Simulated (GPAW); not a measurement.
Runs of GPAW 26.7.0 on MgS3. Symmetry: Pmm2, No. 25, orthorhombic system. The conventional cell has a = 4.231 Å, b = 4.830 Å, c = 3.664 Å, α = 90.00°, β = 90.00°, γ = 90.00°. S (site symmetry mm2) is surrounded by 2 S at 2.44 Å and 2 Mg at 2.69 Å. S (site symmetry mm2) has 2 S at 2.25 Å and 2 Mg at 2.56 Å as nearest neighbours. Around S (site symmetry mm2) lie 4 S at 2.25 to 2.44 Å. Around Mg (site symmetry mm2) lie 6 S at 2.56 to 2.91 Å. The cell comes from a database or a generator and needn't be the stable form of this composition.

```tsv
task	level	potentials or basis	cell	k mesh	band path	band points	gap on the mesh (eV)	pressure (GPa)	largest force (eV/Å)
band structure	PBEsol	PAW data sets generated in the run's folder for this functional, pw	as given	5 × 5 × 6	GXSYGZURTZ,YT,UX,SR	60	-	-1.0	0.34
single point	PBEsol	PAW data sets generated in the run's folder for this functional, pw	as given	6 × 6 × 7	-	-	none	-1.8	(b)
band structure	LDA	the program's PAW data sets (release 1.2.1) made for this functional, pw	as given	5 × 5 × 6	GXSYGZURTZ,YT,UX,SR	60	-	-2.7	(a)
single point	PBEsol	PAW data sets generated in the run's folder for this functional, pw	atoms moved at random, drawn with an rms of 0.05 Å	6 × 6 × 7	-	-	none	-1.6	0.55
```

Alike in all rows: no spin polarisation; cutoff (eV) 800; smearing fermi-dirac 0.05 eV.

Q: Estimate the missing entries.

A: (a) 0.35; (b) 0.06.

A gap of «none» marks a metal or a gap under the smearing width.

Wall times with 4 atoms in the input: LDA band structure, 2.4 min; PBEsol single point (2 runs), 1.7 to 3.2 min each; PBEsol band structure, 2.5 min. They ran on one thread of Arm Neoverse V1. This isn't a like-for-like benchmark. The hosts were shared with other jobs, which can slow a run.
